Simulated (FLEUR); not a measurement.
# NbPd2 (Immm) in FLEUR: notebook

The runs below take NbPd2 through band structure, equation of state, with r2SCAN.

All numbers are computed with FLEUR MaX-R8.1 (later development tree); they aren't measurements. Logs are shortened: lines on timing, memory, paths and dates and some standing lists are left out, and cuts for length are marked.

### Step 1. Starting point

It takes space group Immm (No. 71, orthorhombic). The conventional cell has a = 2.835 Å, b = 3.945 Å, c = 8.441 Å, α = 90.00°, β = 90.00°, γ = 90.00°. Around Pd (site symmetry mm2) lie 5 Nb at 2.81 Å and 7 Pd at 2.81 to 2.84 Å. Nb (site symmetry mmm) is surrounded by 10 Pd at 2.81 Å and 2 Nb at 2.84 Å.

The cell comes from a database or a generator and needn't be the stable form of this composition.

### Step 2. Band structure, r2SCAN

inp.xml

```xml
<?xml version="1.0" encoding="UTF-8" standalone="no"?>
<fleurInput fleurInputVersion="0.39">
   <comment>
      NbPd2                                                                                               
   </comment>
   <calculationSetup>
      <cutoffs Kmax="4.1" Gmax="12.7" GmaxXC="12.7" numbands="0"/>
      <scfLoop itmax="80" minDistance="0.0001" maxIterBroyd="30" imix="Anderson" alpha="0.05" precondParam="0.0" spinf="2.0" sdNocoIR="T"/>
      <coreElectrons ctail="F" frcor="F" kcrel="0" coretail_lmax="0"/>
      <xcFunctional name="LibXC" relativisticCorrections="F">
         <LibXCName exchange="mgga_x_r2scan" correlation="mgga_c_r2scan"/>
         <AuxGGA exchange="117" correlation="130"/>
      </xcFunctional>
      <magnetism jspins="1"/>
      <soc l_soc="F" theta="0.0" phi="0.0" spav="F"/>
      <expertModes spex="0" secvar="F"/>
      <geometryOptimization l_f="F" forcealpha="1.0" forcemix="BFGS" epsdisp="0.00001" epsforce="0.00001"/>
      <ldaU l_linMix="F" mixParam="0.05" spinf="1.0"/>
   </calculationSetup>
   <cell>
      <bzIntegration valenceElectrons="49.0" mode="hist" fermiSmearingEnergy="0.00183747">
         <kPointListSelection listName="default-1"/>
         <!-- k-points included here -->
         <xi:include xmlns:xi="http://www.w3.org/2001/XInclude" href="kpts.xml"> </xi:include>
[... 38 lines left out ...]
         </electronConfig>
         <energyParameters s="5" p="5" d="4" f="4"/>
         <lo type="SCLO" l="0" n="4" eDeriv="0"/>
         <lo type="SCLO" l="1" n="4" eDeriv="0"/>
         <lo type="SCLO" l="1" n="4" eDeriv="1"/>
         <lo type="SCLO" l="2" n="4" eDeriv="2"/>
         <lo type="SCLO" l="3" n="4" eDeriv="2"/>
      </species>
   </atomSpecies>
   <atomGroups>
      <atomGroup species="Palladium (Pd)">
         <relPos label="                   1">.3334237300 .3334237300 .0000000000</relPos>
         <relPos label="                   2">-.3334237300 -.3334237300 .0000000000</relPos>
         <force calculate="T" relaxXYZ="TTT"/>
      </atomGroup>
      <atomGroup species="Niobium (Nb)">
         <relPos label="                   3">.0000000000 .0000000000 .0000000000</relPos>
         <force calculate="T" relaxXYZ="TTT"/>
      </atomGroup>
   </atomGroups>
   <output dos="F" band="F" slice="F">
      <checks vchk="F" cdinf="F"/>
      <bandDOS minEnergy="-.5*Htr" maxEnergy="0.5*Htr" sigma="0.015" storeEVData="T"/>
      <vacuumDOS vacdos="F" integ="F" star="F" nstars="0" locx1="0.0" locy1="0.0" locx2="0.0" locy2="0.0" nstm="0" tworkf="0.0"/>
      <unfoldingBand unfoldBand="F" supercellX="1" supercellY="1" supercellZ="1"/>
      <plotting iplot="0" polar="F">
         <plot TwoD="T" vec1="  1.0  0.0  0.0" vec2="  0.0  1.0  0.0" vec3="  0.0  0.0  1.0" zero="  0.0  0.0  0.0" file="plot"/>
      </plotting>
      <chargeDensitySlicing numkpt="0" minEigenval="0.0" maxEigenval="0.0" nnne="0" pallst="F"/>
      <specialOutput eonly="F"/>
      <moessbauerParams electricFieldGradient="T" isomerShift="T" coreHyperfine="T" valenceHyperfine="T"/>
      <magneticCircularDichroism mcd="F" energyLo="-10.0" energyUp="0.0"/>
   </output>
  <!-- We include the file relax.xml here to enable relaxations (see documentation) -->
  <xi:include xmlns:xi="http://www.w3.org/2001/XInclude" href="relax.xml"> <xi:fallback/> </xi:include>
</fleurInput>
```

crystal.txt

```
NbPd2
&input cartesian=F /
-1.4176141950  1.9722901550  4.2204657500
1.4176141950  -1.9722901550  4.2204657500
1.4176141950  1.9722901550  -4.2204657500
1.8897261246
1.0 1.0 1.0

3
46 0.3334237300  0.3334237300  0.0000000000
46 0.6665762700  0.6665762700  0.0000000000
41 0.0000000000  0.0000000000  0.0000000000

&kpt div1=11 div2=11 div3=11 gamma=T /
```

inp.xml (bands)

```
<?xml version="1.0" encoding="UTF-8" standalone="no"?>
<fleurInput fleurInputVersion="0.39">
   <comment>
      NbPd2                                                                                               
   </comment>
   <calculationSetup>
      <cutoffs Kmax="4.1" Gmax="12.7" GmaxXC="12.7" numbands="0"/>
      <scfLoop itmax="80" minDistance="0.0001" maxIterBroyd="30" imix="Anderson" alpha="0.05" precondParam="0.0" spinf="2.0" sdNocoIR="T"/>
      <coreElectrons ctail="F" frcor="F" kcrel="0" coretail_lmax="0"/>
      <xcFunctional name="LibXC" relativisticCorrections="F">
         <LibXCName exchange="mgga_x_r2scan" correlation="mgga_c_r2scan"/>
         <AuxGGA exchange="117" correlation="130"/>
      </xcFunctional>
      <magnetism jspins="1"/>
      <soc l_soc="F" theta="0.0" phi="0.0" spav="F"/>
      <expertModes spex="0" secvar="F"/>
      <geometryOptimization l_f="F" forcealpha="1.0" forcemix="BFGS" epsdisp="0.00001" epsforce="0.00001"/>
      <ldaU l_linMix="F" mixParam="0.05" spinf="1.0"/>
   </calculationSetup>
   <cell>
      <bzIntegration valenceElectrons="49.0" mode="hist" fermiSmearingEnergy="0.00183747">
         <kPointListSelection listName="path-1"/>
         <!-- k-points included here -->
         <xi:include xmlns:xi="http://www.w3.org/2001/XInclude" href="kpts.xml"> </xi:include>
      </bzIntegration>
[... 37 lines left out ...]
         </electronConfig>
         <energyParameters s="5" p="5" d="4" f="4"/>
         <lo type="SCLO" l="0" n="4" eDeriv="0"/>
         <lo type="SCLO" l="1" n="4" eDeriv="0"/>
         <lo type="SCLO" l="1" n="4" eDeriv="1"/>
         <lo type="SCLO" l="2" n="4" eDeriv="2"/>
         <lo type="SCLO" l="3" n="4" eDeriv="2"/>
      </species>
   </atomSpecies>
   <atomGroups>
      <atomGroup species="Palladium (Pd)">
         <relPos label="                   1">.3334237300 .3334237300 .0000000000</relPos>
         <relPos label="                   2">-.3334237300 -.3334237300 .0000000000</relPos>
         <force calculate="T" relaxXYZ="TTT"/>
      </atomGroup>
      <atomGroup species="Niobium (Nb)">
         <relPos label="                   3">.0000000000 .0000000000 .0000000000</relPos>
         <force calculate="T" relaxXYZ="TTT"/>
      </atomGroup>
   </atomGroups>
   <output dos="F" band="T" slice="F">
      <checks vchk="F" cdinf="F"/>
      <bandDOS minEnergy="-.5*Htr" maxEnergy="0.5*Htr" sigma="0.015" storeEVData="T"/>
      <vacuumDOS vacdos="F" integ="F" star="F" nstars="0" locx1="0.0" locy1="0.0" locx2="0.0" locy2="0.0" nstm="0" tworkf="0.0"/>
      <unfoldingBand unfoldBand="F" supercellX="1" supercellY="1" supercellZ="1"/>
      <plotting iplot="0" polar="F">
         <plot TwoD="T" vec1="  1.0  0.0  0.0" vec2="  0.0  1.0  0.0" vec3="  0.0  0.0  1.0" zero="  0.0  0.0  0.0" file="plot"/>
      </plotting>
      <chargeDensitySlicing numkpt="0" minEigenval="0.0" maxEigenval="0.0" nnne="0" pallst="F"/>
      <specialOutput eonly="F"/>
      <moessbauerParams electricFieldGradient="T" isomerShift="T" coreHyperfine="T" valenceHyperfine="T"/>
      <magneticCircularDichroism mcd="F" energyLo="-10.0" energyUp="0.0"/>
   </output>
  <!-- We include the file relax.xml here to enable relaxations (see documentation) -->
  <xi:include xmlns:xi="http://www.w3.org/2001/XInclude" href="relax.xml"> <xi:fallback/> </xi:include>
</fleurInput>
```

Potentials or basis: all-electron, FLAPW.

The run is started by

```console
$ inpgen -f crystal.txt -profile fastHighL
$ # inp.xml edited to the form shown
$ fleur_MPI
$ fleur_MPI   # second run, on inp.xml (bands)
```

What it wrote:

```text
Welcome to FLEUR        (www.flapw.de)
      MaX-Release 8.1          (www.max-centre.eu)
 func_ids         498         497         498         497
 MetaGGA potential functional detected - V_tau will be computed
 Auxiliary Potential for radial basis: exchange=         117  correlation=         130
The functional 'Re-regularized SCAN exchange by Furness et al' is an exchange functional, it belongs to the 'MGGA' family and is defined in the reference(s):
[1] J. W. Furness, A. D. Kaplan, J. Ning, J. P. Perdew, and J. Sun.,  J. Phys. Chem. Lett. 11, 8208-8215 (2020)
[2] J. W. Furness, A. D. Kaplan, J. Ning, J. P. Perdew, and J. Sun.,  J. Phys. Chem. Lett. 11, 9248-9248 (2020)
The functional 'Re-regularized SCAN correlation by Furness et al' is a correlation functional, it belongs to the 'MGGA' family and is defined in the reference(s):
[1] J. W. Furness, A. D. Kaplan, J. Ning, J. P. Perdew, and J. Sun.,  J. Phys. Chem. Lett. 11, 8208-8215 (2020)
[2] J. W. Furness, A. D. Kaplan, J. Ning, J. P. Perdew, and J. Sun.,  J. Phys. Chem. Lett. 11, 9248-9248 (2020)
 Using same functional for VXC and EXC

 ========== k-point set info ==========
 Selected k-point list: default-1
 k-point list type: mesh
 11 x 11 x 11
 Number of k points: 216

 ------------Calculation Setup---------------------------
 Number of MPI-tasks      :            1
 Number of PE/node        :            1
 Number of OMP-threads    :            1
 Most efficient MPI parallelization for:
           1           2           3           4           6           8           9          12          18          24          27          36          54          72         108         216
 Additional eigenvalue parallelization possible
 Number of basis functions:          486
 Approximate size of matrices (H+S) per k-point:         0.004 GB
 --------------------------------------------------------
The functional 'Hammer, Hansen, and Norskov' is an exchange functional, it belongs to the 'GGA' family and is defined in the reference(s):
[1] B. Hammer, L. B. Hansen, and J. K. Nørskov.,  Phys. Rev. B 59, 7413 (1999)
The functional 'Perdew, Burke & Ernzerhof' is a correlation functional, it belongs to the 'GGA' family and is defined in the reference(s):
[1] J. P. Perdew, K. Burke, and M. Ernzerhof.,  Phys. Rev. Lett. 77, 3865 (1996)
[2] J. P. Perdew, K. Burke, and M. Ernzerhof.,  Phys. Rev. Lett. 78, 1396 (1997)
 Using same functional for VXC and EXC
 Using auxiliary GGA potential for the first iteration of MetaGGA calculation.
 Reset of history
 Reset of history
 Iteration:     1   Distance:      33.14723745 me/bohr^3
The functional 'Hammer, Hansen, and Norskov' is an exchange functional, it belongs to the 'GGA' family and is defined in the reference(s):
[1] B. Hammer, L. B. Hansen, and J. K. Nørskov.,  Phys. Rev. B 59, 7413 (1999)
The functional 'Perdew, Burke & Ernzerhof' is a correlation functional, it belongs to the 'GGA' family and is defined in the reference(s):
[1] J. P. Perdew, K. Burke, and M. Ernzerhof.,  Phys. Rev. Lett. 77, 3865 (1996)
[2] J. P. Perdew, K. Burke, and M. Ernzerhof.,  Phys. Rev. Lett. 78, 1396 (1997)
 Using same functional for VXC and EXC
 Iteration:     2   Distance:      30.86559683 me/bohr^3
The functional 'Hammer, Hansen, and Norskov' is an exchange functional, it belongs to the 'GGA' family and is defined in the reference(s):
[1] B. Hammer, L. B. Hansen, and J. K. Nørskov.,  Phys. Rev. B 59, 7413 (1999)
The functional 'Perdew, Burke & Ernzerhof' is a correlation functional, it belongs to the 'GGA' family and is defined in the reference(s):
[1] J. P. Perdew, K. Burke, and M. Ernzerhof.,  Phys. Rev. Lett. 77, 3865 (1996)
[2] J. P. Perdew, K. Burke, and M. Ernzerhof.,  Phys. Rev. Lett. 78, 1396 (1997)
 Using same functional for VXC and EXC
 Iteration:     3   Distance:      29.17494642 me/bohr^3
The functional 'Hammer, Hansen, and Norskov' is an exchange functional, it belongs to the 'GGA' family and is defined in the reference(s):
[1] B. Hammer, L. B. Hansen, and J. K. Nørskov.,  Phys. Rev. B 59, 7413 (1999)
The functional 'Perdew, Burke & Ernzerhof' is a correlation functional, it belongs to the 'GGA' family and is defined in the reference(s):
[1] J. P. Perdew, K. Burke, and M. Ernzerhof.,  Phys. Rev. Lett. 77, 3865 (1996)
[2] J. P. Perdew, K. Burke, and M. Ernzerhof.,  Phys. Rev. Lett. 78, 1396 (1997)
 Using same functional for VXC and EXC
 Iteration:     4   Distance:      15.30203485 me/bohr^3
The functional 'Hammer, Hansen, and Norskov' is an exchange functional, it belongs to the 'GGA' family and is defined in the reference(s):
[1] B. Hammer, L. B. Hansen, and J. K. Nørskov.,  Phys. Rev. B 59, 7413 (1999)
The functional 'Perdew, Burke & Ernzerhof' is a correlation functional, it belongs to the 'GGA' family and is defined in the reference(s):
[1] J. P. Perdew, K. Burke, and M. Ernzerhof.,  Phys. Rev. Lett. 77, 3865 (1996)
[2] J. P. Perdew, K. Burke, and M. Ernzerhof.,  Phys. Rev. Lett. 78, 1396 (1997)
 Using same functional for VXC and EXC
 Iteration:     5   Distance:      12.62686283 me/bohr^3
The functional 'Hammer, Hansen, and Norskov' is an exchange functional, it belongs to the 'GGA' family and is defined in the reference(s):
[1] B. Hammer, L. B. Hansen, and J. K. Nørskov.,  Phys. Rev. B 59, 7413 (1999)
The functional 'Perdew, Burke & Ernzerhof' is a correlation functional, it belongs to the 'GGA' family and is defined in the reference(s):
[1] J. P. Perdew, K. Burke, and M. Ernzerhof.,  Phys. Rev. Lett. 77, 3865 (1996)
[2] J. P. Perdew, K. Burke, and M. Ernzerhof.,  Phys. Rev. Lett. 78, 1396 (1997)
 Using same functional for VXC and EXC
 Iteration:     6   Distance:       8.04575330 me/bohr^3
The functional 'Hammer, Hansen, and Norskov' is an exchange functional, it belongs to the 'GGA' family and is defined in the reference(s):
[1] B. Hammer, L. B. Hansen, and J. K. Nørskov.,  Phys. Rev. B 59, 7413 (1999)
The functional 'Perdew, Burke & Ernzerhof' is a correlation functional, it belongs to the 'GGA' family and is defined in the reference(s):
[1] J. P. Perdew, K. Burke, and M. Ernzerhof.,  Phys. Rev. Lett. 77, 3865 (1996)
[2] J. P. Perdew, K. Burke, and M. Ernzerhof.,  Phys. Rev. Lett. 78, 1396 (1997)
 Using same functional for VXC and EXC
[... 61 lines left out ...]
[2] J. P. Perdew, K. Burke, and M. Ernzerhof.,  Phys. Rev. Lett. 78, 1396 (1997)
 Using same functional for VXC and EXC
 Iteration:    16   Distance:       0.00156931 me/bohr^3
The functional 'Hammer, Hansen, and Norskov' is an exchange functional, it belongs to the 'GGA' family and is defined in the reference(s):
[1] B. Hammer, L. B. Hansen, and J. K. Nørskov.,  Phys. Rev. B 59, 7413 (1999)
The functional 'Perdew, Burke & Ernzerhof' is a correlation functional, it belongs to the 'GGA' family and is defined in the reference(s):
[1] J. P. Perdew, K. Burke, and M. Ernzerhof.,  Phys. Rev. Lett. 77, 3865 (1996)
[2] J. P. Perdew, K. Burke, and M. Ernzerhof.,  Phys. Rev. Lett. 78, 1396 (1997)
 Using same functional for VXC and EXC
 Iteration:    17   Distance:       0.00039695 me/bohr^3
The functional 'Hammer, Hansen, and Norskov' is an exchange functional, it belongs to the 'GGA' family and is defined in the reference(s):
[1] B. Hammer, L. B. Hansen, and J. K. Nørskov.,  Phys. Rev. B 59, 7413 (1999)
The functional 'Perdew, Burke & Ernzerhof' is a correlation functional, it belongs to the 'GGA' family and is defined in the reference(s):
[1] J. P. Perdew, K. Burke, and M. Ernzerhof.,  Phys. Rev. Lett. 77, 3865 (1996)
[2] J. P. Perdew, K. Burke, and M. Ernzerhof.,  Phys. Rev. Lett. 78, 1396 (1997)
 Using same functional for VXC and EXC
 Iteration:    18   Distance:       0.00020019 me/bohr^3
The functional 'Hammer, Hansen, and Norskov' is an exchange functional, it belongs to the 'GGA' family and is defined in the reference(s):
[1] B. Hammer, L. B. Hansen, and J. K. Nørskov.,  Phys. Rev. B 59, 7413 (1999)
The functional 'Perdew, Burke & Ernzerhof' is a correlation functional, it belongs to the 'GGA' family and is defined in the reference(s):
[1] J. P. Perdew, K. Burke, and M. Ernzerhof.,  Phys. Rev. Lett. 77, 3865 (1996)
[2] J. P. Perdew, K. Burke, and M. Ernzerhof.,  Phys. Rev. Lett. 78, 1396 (1997)
 Using same functional for VXC and EXC
 Iteration:    19   Distance:       0.00013611 me/bohr^3
The functional 'Hammer, Hansen, and Norskov' is an exchange functional, it belongs to the 'GGA' family and is defined in the reference(s):
[1] B. Hammer, L. B. Hansen, and J. K. Nørskov.,  Phys. Rev. B 59, 7413 (1999)
The functional 'Perdew, Burke & Ernzerhof' is a correlation functional, it belongs to the 'GGA' family and is defined in the reference(s):
[1] J. P. Perdew, K. Burke, and M. Ernzerhof.,  Phys. Rev. Lett. 77, 3865 (1996)
[2] J. P. Perdew, K. Burke, and M. Ernzerhof.,  Phys. Rev. Lett. 78, 1396 (1997)
 Using same functional for VXC and EXC
 Iteration:    20   Distance:       0.00001343 me/bohr^3

 ********************************************************************
 Run finished successfully
 Stop message:
   all done
 ********************************************************************
```

Run time: 9 min. Hardware: 1 thread of Arm Neoverse V2, shared host; peak memory 0.17 GiB.

Results:

```
Free energy                                           : -378648.4479 eV
Band gap along the path                               : none (metal or under the smearing width)
Valence electrons inside the program's atomic spheres : Pd 16.88; Nb 10.74 (radii Pd 2.46, Nb 2.46 bohr)
```

Levels at the corners of the path, in eV from the Fermi level:
```
point  band 23  band 24  band 25  band 26  band 27  band 28
    Γ    -2.04    -1.42    -0.83    -0.22     2.47     3.23
    X     0.23     0.31     0.92     1.63     2.08     2.20
    L    -0.98    -0.91     1.04     1.58     1.81     4.03
    T    -1.01    -0.31     0.79     1.44     1.58     3.84
    W    -1.24    -0.51    -0.20     1.61     3.79     3.87
    R     0.16     0.93     1.13     1.86     1.91     2.74
   X1     0.23     0.31     0.92     1.63     2.08     2.20
    Z    -1.84    -1.08    -1.08     2.08     2.53     3.09
    Γ    -2.04    -1.42    -0.83    -0.22     2.47     3.23
    Y    -1.60    -1.43    -1.35    -0.56     1.39     2.17
    S    -1.32    -1.26    -1.15     0.85     1.39     2.34
    W    -1.24    -0.51    -0.20     1.61     3.79     3.87
   L1    -0.98    -0.91     1.04     1.58     1.81     4.03
    Y    -1.60    -1.43    -1.35    -0.56     1.39     2.17
   Y1    -1.60    -1.43    -1.35    -0.56     1.39     2.17
    Z    -1.84    -1.08    -1.08     2.08     2.53     3.09
```

Core levels (eV from the Fermi level):
```csv
atom,levels
1 Pd,"1s1/2 -24153.7, 2s1/2 -3525.2, 2p1/2 -3269.3, 2p3/2 -3109.9, 3s1/2 -635.1, 3p1/2 -534.2, 3p3/2 -506.4, 3d3/2 -327.9, 3d5/2 -322.4"
2 Pd,"1s1/2 -24153.7, 2s1/2 -3525.2, 2p1/2 -3269.3, 2p3/2 -3109.9, 3s1/2 -635.1, 3p1/2 -534.2, 3p3/2 -506.4, 3d3/2 -327.9, 3d5/2 -322.4"
3 Nb,"1s1/2 -18798.5, 2s1/2 -2626.8, 2p1/2 -2410.0, 2p3/2 -2314.2, 3s1/2 -436.1, 3p1/2 -354.5, 3p3/2 -339.0, 3d3/2 -195.2, 3d5/2 -192.3"
```

Caveat: the meta-GGA is that of a development version, with a GGA for the radial functions and cores and without core tails.

[end of part 1 of 2]
